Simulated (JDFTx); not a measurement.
# HgS (Fm-3m) in JDFTx: reference runs, part 2 of 2

JDFTx 1.7.0 (patched build). Earlier steps stand in the parts before.

### 6 Equation of state, PBEsol, 21.74 Å³/atom

HgS.in reads:

```
lattice \
    0.0000000000     5.2737815282     5.2737815282 \
    5.2737815282     0.0000000000     5.2737815282 \
    5.2737815282     5.2737815282     0.0000000000
coords-type Lattice
ion Hg     0.0000000000     0.0000000000     0.0000000000 1
ion S      0.5000000000     0.5000000000     0.5000000000 1

ion-species pseudo/Hg.upf
ion-species pseudo/S.upf
elec-cutoff 33 264
elec-ex-corr gga-PBEsol
kpoint-folding 8 8 8
elec-smearing Fermi 0.0018374661
elec-n-bands 19
electronic-SCF nIterations 100 energyDiffThreshold 1e-09
electronic-minimize nIterations 30 energyDiffThreshold 1e-7
forces-output-coords Cartesian

dump-name run.$VAR
dump End Ecomponents EigStats BandEigs Kpoints Forces Stress ElecDensity Dtot KEdensity
```

Potentials or basis: PseudoDojo-SR-PBEsol-0.4.1-standard with smoothed tails.

Launch:

```
$ jdftx -c 1 -i HgS.in -o HgS.out
```

Standard output:

```text
*************** JDFTx 1.7.0 (patched build) ***************

[... 9 lines left out ...]
---------- Initializing the Grid ----------
R =
[            0      5.27378      5.27378  ]
[      5.27378            0      5.27378  ]
[      5.27378      5.27378            0  ]
unit cell volume = 293.357
G =
[    -0.5957     0.5957     0.5957  ]
[     0.5957    -0.5957     0.5957  ]
[     0.5957     0.5957    -0.5957  ]
Minimum fftbox size, Smin = [  56  56  56  ]
Chosen fftbox size, S = [  56  56  56  ]

---------- Initializing tighter grid for wavefunction operations ----------
R =
[            0      5.27378      5.27378  ]
[      5.27378            0      5.27378  ]
[      5.27378      5.27378            0  ]
unit cell volume = 293.357
G =
[    -0.5957     0.5957     0.5957  ]
[     0.5957    -0.5957     0.5957  ]
[     0.5957     0.5957    -0.5957  ]
Minimum fftbox size, Smin = [  40  40  40  ]
Chosen fftbox size, S = [  40  40  40  ]

---------- Exchange Correlation functional ----------
Initalized PBEsol GGA exchange.
Initalized PBEsol GGA correlation.

---------- Setting up pseudopotentials ----------
Width of ionic core gaussian charges (only for fluid interactions / plotting) set to 0

Reading pseudopotential file 'pseudo/Hg.upf':
  'Hg' pseudopotential, 'PBESOL' functional
  Generated using ONCVPSP code by D. R. Hamann
  20 valence electrons, 4 orbitals, 7 projectors, 1001 radial grid points, with lMax = 3
    5S    l: 0   occupation:  2.0   eigenvalue: -4.345523
    5P    l: 1   occupation:  6.0   eigenvalue: -2.445050
    5D    l: 2   occupation: 10.0   eigenvalue: -0.363070
    6S    l: 0   occupation:  2.0   eigenvalue: -0.252345
  Core radius for overlap checks: 1.57 bohrs.

Reading pseudopotential file 'pseudo/S.upf':
  'S' pseudopotential, 'PBESOL' functional
  Generated using ONCVPSP code by D. R. Hamann
  6 valence electrons, 2 orbitals, 6 projectors, 1001 radial grid points, with lMax = 2
    3S    l: 0   occupation:  2.0   eigenvalue: -0.631879
    3P    l: 1   occupation:  4.0   eigenvalue: -0.256451
  Core radius for overlap checks: 1.58 bohrs.

Initialized 2 species with 2 total atoms.

Folded 1 k-points by 8x8x8 to 512 k-points.

---------- Setting up k-points, bands, fillings ----------
Reduced to 29 k-points under symmetry.
Computing the number of bands and number of electrons
Calculating initial fillings.
nElectrons:  26.000000   nBands: 19   nStates: 29

----- Setting up reduced wavefunction bases (one per k-point) -----
average nbasis = 2655.572 , ideal nbasis = 2656.203

---------- Setting up ewald sum ----------
Optimum gaussian width for ewald sums = 2.395260 bohr.
Real space sum over 1331 unit cells with max indices [  5  5  5  ]
Reciprocal space sum over 2197 terms with max indices [  6  6  6  ]

---------- Allocating electronic variables ----------
Initializing wave functions:  linear combination of atomic orbitals
Note: number of bands (19) exceeds available atomic orbitals (14)
Hg pseudo-atom occupations:   s ( 2 2 )  p ( 6 )  d ( 10 )
S pseudo-atom occupations:   s ( 2 )  p ( 4 )
	FillingsUpdate:  mu: +0.439731970  nElectrons: 26.000000
LCAOMinimize: Iter:   0  F: -166.3164534503656000  |grad|_K:  3.682e-03  alpha:  1.000e+00
	FillingsUpdate:  mu: +0.392396650  nElectrons: 26.000000
LCAOMinimize: Iter:   1  F: -166.3535325663427216  |grad|_K:  2.385e-04  alpha:  4.951e-01  linmin:  2.174e-01  cgtest: -1.000e+00
LCAOMinimize: 	Bad step direction: g.d > 0.
[... 7 lines of inner loops ...]
LCAOMinimize: Iter:   4  F: -166.3536830126876112  |grad|_K:  1.744e-06  alpha:  8.973e-01  linmin:  3.442e-04  cgtest:  4.676e-02
	FillingsUpdate:  mu: +0.394751231  nElectrons: 26.000000
LCAOMinimize: Iter:   5  F: -166.3536830243586166  |grad|_K:  4.067e-07  alpha:  7.334e-01  linmin:  5.420e-05  cgtest:  1.600e-04
LCAOMinimize: Converged (|Delta F|<1.000000e-06 for 2 iters).

-------- Electronic minimization -----------
Will mix electronic density at each iteration.
	FillingsUpdate:  mu: +0.394751231  nElectrons: 26.000000
	FillingsUpdate:  mu: +0.390602571  nElectrons: 26.000000
SCF: Cycle:  0   F: -166.404564825145940   dF: -5.088e-02   |Residual|: 7.507e-02   |deigs|: 1.106e-01
	FillingsUpdate:  mu: +0.376797377  nElectrons: 26.000000
SCF: Cycle:  1   F: -166.415789982466748   dF: -1.123e-02   |Residual|: 1.921e-02   |deigs|: 1.282e-02
	FillingsUpdate:  mu: +0.373066186  nElectrons: 26.000000
SCF: Cycle:  2   F: -166.416205911287562   dF: -4.159e-04   |Residual|: 5.698e-03   |deigs|: 2.518e-03
	FillingsUpdate:  mu: +0.372792320  nElectrons: 26.000000
SCF: Cycle:  3   F: -166.416219631811515   dF: -1.372e-05   |Residual|: 2.161e-03   |deigs|: 1.139e-03
	FillingsUpdate:  mu: +0.372944311  nElectrons: 26.000000
SCF: Cycle:  4   F: -166.416221331121363   dF: -1.699e-06   |Residual|: 4.038e-04   |deigs|: 4.568e-04
	FillingsUpdate:  mu: +0.372942580  nElectrons: 26.000000
SCF: Cycle:  5   F: -166.416221846580100   dF: -5.155e-07   |Residual|: 1.003e-04   |deigs|: 2.159e-04
	FillingsUpdate:  mu: +0.372966158  nElectrons: 26.000000
SCF: Cycle:  6   F: -166.416221994916583   dF: -1.483e-07   |Residual|: 7.788e-05   |deigs|: 1.406e-04
	FillingsUpdate:  mu: +0.372963876  nElectrons: 26.000000
SCF: Cycle:  7   F: -166.416222052814987   dF: -5.790e-08   |Residual|: 3.479e-05   |deigs|: 1.959e-04
	FillingsUpdate:  mu: +0.372970347  nElectrons: 26.000000
SCF: Cycle:  8   F: -166.416222069608949   dF: -1.679e-08   |Residual|: 2.324e-05   |deigs|: 1.281e-04
	FillingsUpdate:  mu: +0.372967957  nElectrons: 26.000000
SCF: Cycle:  9   F: -166.416222076909548   dF: -7.301e-09   |Residual|: 2.865e-06   |deigs|: 1.837e-04
	FillingsUpdate:  mu: +0.372967912  nElectrons: 26.000000
SCF: Cycle: 10   F: -166.416222078685365   dF: -1.776e-09   |Residual|: 3.591e-06   |deigs|: 1.696e-04
	FillingsUpdate:  mu: +0.372968375  nElectrons: 26.000000
SCF: Cycle: 11   F: -166.416222079562658   dF: -8.773e-10   |Residual|: 3.056e-06   |deigs|: 1.714e-04
	FillingsUpdate:  mu: +0.372968771  nElectrons: 26.000000
SCF: Cycle: 12   F: -166.416222079790572   dF: -2.279e-10   |Residual|: 6.490e-07   |deigs|: 1.119e-04
SCF: Converged (|Delta E|<1.000000e-09 for 2 iters).

Setting wave functions to eigenvectors of Hamiltonian

# Stress tensor in Cartesian coordinates [Eh/a0^3]:
[  0.000170282            0            0  ]
[            0  0.000170282            0  ]
[            0            0  0.000170282  ]

# Ionic positions in lattice coordinates:
ion Hg   0.000000000000000   0.000000000000000   0.000000000000000 1
ion S   0.500000000000000   0.500000000000000   0.500000000000000 1

# Forces in Cartesian coordinates:
force Hg  -0.000000000000000  -0.000000000000000  -0.000000000000000 1
force S   0.000000000000000   0.000000000000000   0.000000000000000 1

# Energy components:
   Eewald =     -107.1591487336668536
       EH =       46.8394695967042978
     Eloc =     -145.6265619957693787
      Enl =        7.4839907195492312
      Exc =      -30.5472328250961382
 Exc_core =       11.1563098538887804
       KE =       51.4372781829887771
-------------------------------------
     Etot =     -166.4158952014012698
       TS =        0.0003268783893038
-------------------------------------
        F =     -166.4162220797905718

IonicMinimize: Iter:   0  F: -166.416222079790572  |grad|_K:        nan
IonicMinimize: None of the convergence criteria satisfied after 0 iterations.

#--- Lowdin population analysis ---
# oxidation-state Hg +1.001
# oxidation-state S -0.820

Dumping 'run.eigStats' ...
	eMin: -3.829939 at state 0 ( [ +0.000000 +0.000000 +0.000000 ] spin 0 )
	HOMO: +0.371361 at state 10 ( [ +0.000000 +0.125000 -0.250000 ] spin 0 )
	mu  : +0.372969
	LUMO: +0.373940 at state 9 ( [ +0.000000 +0.125000 -0.375000 ] spin 0 )
	eMax: +0.880999 at state 20 ( [ +0.000000 +0.500000 +0.500000 ] spin 0 )
	HOMO-LUMO gap: +0.002579
	Optical gap  : +0.040501 at state 9 ( [ +0.000000 +0.125000 -0.375000 ] spin 0 )
Done!
```

Results:

| Quantity | Value |
| --- | --- |
| Free energy | -4528.4161 eV |
| Pressure | -5.0 GPa |
| Band gap on the k mesh | none (metal or under the smearing width) |
| Loewdin charges | Hg +1.00; S -0.82 e |

### 7 Equation of state, PBEsol, 22.17 Å³/atom (volume scaled by 1.02)

HgS.in, as its differences from that of step 6:

```diff
@@ -1,5 +1,5 @@
 lattice \
-    0.0000000000     5.2737815282     5.2737815282 \
-    5.2737815282     0.0000000000     5.2737815282 \
-    5.2737815282     5.2737815282     0.0000000000
+    0.0000000000     5.3087082514     5.3087082514 \
+    5.3087082514     0.0000000000     5.3087082514 \
+    5.3087082514     5.3087082514     0.0000000000
 coords-type Lattice
```

Launch:

```
$ jdftx -c 1 -i HgS.in -o HgS.out
```

It converged, with:

```
Free energy            : -4528.3861 eV
Pressure               : -6.1 GPa
Band gap on the k mesh : none (metal or under the smearing width)
Loewdin charges        : Hg +0.99; S -0.81 e
```

### 8 Equation of state, PBEsol, 22.60 Å³/atom (volume scaled by 1.04)

HgS.in, as its differences from that of step 7:

```diff
@@ -1,5 +1,5 @@
 lattice \
-    0.0000000000     5.3087082514     5.3087082514 \
-    5.3087082514     0.0000000000     5.3087082514 \
-    5.3087082514     5.3087082514     0.0000000000
+    0.0000000000     5.3431813490     5.3431813490 \
+    5.3431813490     0.0000000000     5.3431813490 \
+    5.3431813490     5.3431813490     0.0000000000
 coords-type Lattice
```

Launch:

```
$ jdftx -c 1 -i HgS.in -o HgS.out
```

Results (log left out):

```
Free energy            : -4528.3508 eV
Pressure               : -7.0 GPa
Band gap on the k mesh : none (metal or under the smearing width)
Loewdin charges        : Hg +0.98; S -0.81 e
```

### 9 Equation of state, PBEsol, 23.04 Å³/atom (volume scaled by 1.06)

HgS.in, as its differences from that of step 8:

```diff
@@ -1,5 +1,5 @@
 lattice \
-    0.0000000000     5.3431813490     5.3431813490 \
-    5.3431813490     0.0000000000     5.3431813490 \
-    5.3431813490     5.3431813490     0.0000000000
+    0.0000000000     5.3772152689     5.3772152689 \
+    5.3772152689     0.0000000000     5.3772152689 \
+    5.3772152689     5.3772152689     0.0000000000
 coords-type Lattice
```

Potentials or basis: PseudoDojo-SR-PBEsol-0.4.1-standard with smoothed tails.

Launch:

```
$ jdftx -c 1 -i HgS.in -o HgS.out
```

Results (log left out):

```yaml
Free_energy: -4528.3109 eV
Pressure: -7.8 GPa
Band_gap_on_the_k_mesh: none (metal or under the smearing width)
Loewdin_charges: Hg +0.97; S -0.80 e
```

### 10 Equation of state, PBEsol

No new run: the results of the series are fitted here.

Results:

```
Equilibrium volume : 20.22 Å³/atom (rough: see the caveat)
Bulk modulus       : 83 GPa (rough)
```

Energy against volume, from the lowest point:
```
volume (Å³/atom)  energy (meV/atom)
          20.431               0.00
          20.866               4.51
          21.301              12.99
          21.736              24.95
          22.170              39.95
          22.605              57.61
          23.040              77.57
```

Caveat: the minimum lies near or beyond the end of the volumes run.
